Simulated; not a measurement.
Runs of the program on SiC (Moissanite 3C). It takes space group F-43m (No. 216, cubic). Conventional cell: a = 4.358 Å, b = 4.358 Å, c = 4.358 Å, α = 90.00°, β = 90.00°, γ = 90.00°. Around Si (site symmetry -43m) lie 4 C at 1.89 Å. C (site symmetry -43m) is surrounded by 4 Si at 1.89 Å.

| task | level | cell | k mesh | smearing | q mesh | points for each segment of the path | atoms under strain | mesh quality | gap on the mesh (eV) | pressure (GPa) | relaxed volume (Å³/atom) |
| --- | --- | --- | --- | --- | --- | --- | --- | --- | --- | --- | --- |
| phonons | LDA | as given | 7 × 7 × 7 | fixed | 2 × 2 × 2 | 8 | - | not flagged | 1.55 | - | - |
| relaxation of cell and atoms | HF | relaxed | 5 × 5 × 5 | fermi-dirac 0.05 eV | - | - | - | coarse | 9.29 | 0.0 | (b) |
| phonons | PBE | as given | 7 × 7 × 7 | fixed | 2 × 2 × 2 | 8 | - | not flagged | (c) | - | - |
| elastic constants | LDA | as given | 7 × 7 × 7 | fixed | - | - | relaxed | not flagged | 1.55 | -4.4 | - |
| band structure | B3LYP | as given | 5 × 5 × 5 | fermi-dirac 0.05 eV | - | 4 | - | coarse | - | (a) | - |
| relaxation of cell and atoms | revPBE+D4 | relaxed | 10 × 10 × 10 | fermi-dirac 0.05 eV | - | - | - | not flagged | 1.35 | 0.0 | 10.19 |
| Born charges and dielectric tensor | LDA | as given | 10 × 10 × 10 | fixed | - | - | - | not flagged | 1.32 | - | - |
| relaxation of cell and atoms | RPBE+D4 | relaxed | 10 × 10 × 10 | fermi-dirac 0.05 eV | - | - | - | not flagged | 1.35 | 0.0 | 10.18 |

Alike in all rows: potentials or basis built-in PAW; no spin polarisation; cutoff (eV) 420.

**Question.** Fill in the values left out.

**Answer.** (a) 2.7; (b) 10.41; (c) 1.60.

Caveats: some runs use coarse meshes; the PAW data sets come from PBE, with cores solved anew for the run's functional, which leaves a small shift of forces and pressure (some runs); odd divisions of the mesh miss points on the zone boundary, where band edges often lie, so the gap on the mesh can be too wide (some runs); the plane-wave basis is chosen anew once the cell has moved, so the energies of steps on either side of that aren't comparable (some runs); the cell is more than 3 GPa from zero pressure, which shifts response properties (some runs); the thresholds are loose for stress (some runs).

A k mesh can miss the band edges.

Timing: 8 timed runs behind this needed 4.2 to 46 s of wall time each (median 18 s), on 2 threads of Intel Xeon at 2.7 GHz. Of these: LDA elastic-constant run (2 atoms), 4.2 s; RPBE+D4 cell relaxation (2 atoms), 4.2 s; revPBE+D4 cell relaxation (2 atoms), 4.4 s; LDA phonon run, 39 s; PBE phonon run, 40 s; B3LYP band structure (2 atoms), 46 s. Launch command: `dft run input.yaml --threads 2 --pin off --max-ram 5632MiB --backend cpu --events-out ev --progress --plain --runs-dir out`. This isn't a like-for-like benchmark. The hosts were shared, and the program was a development build.
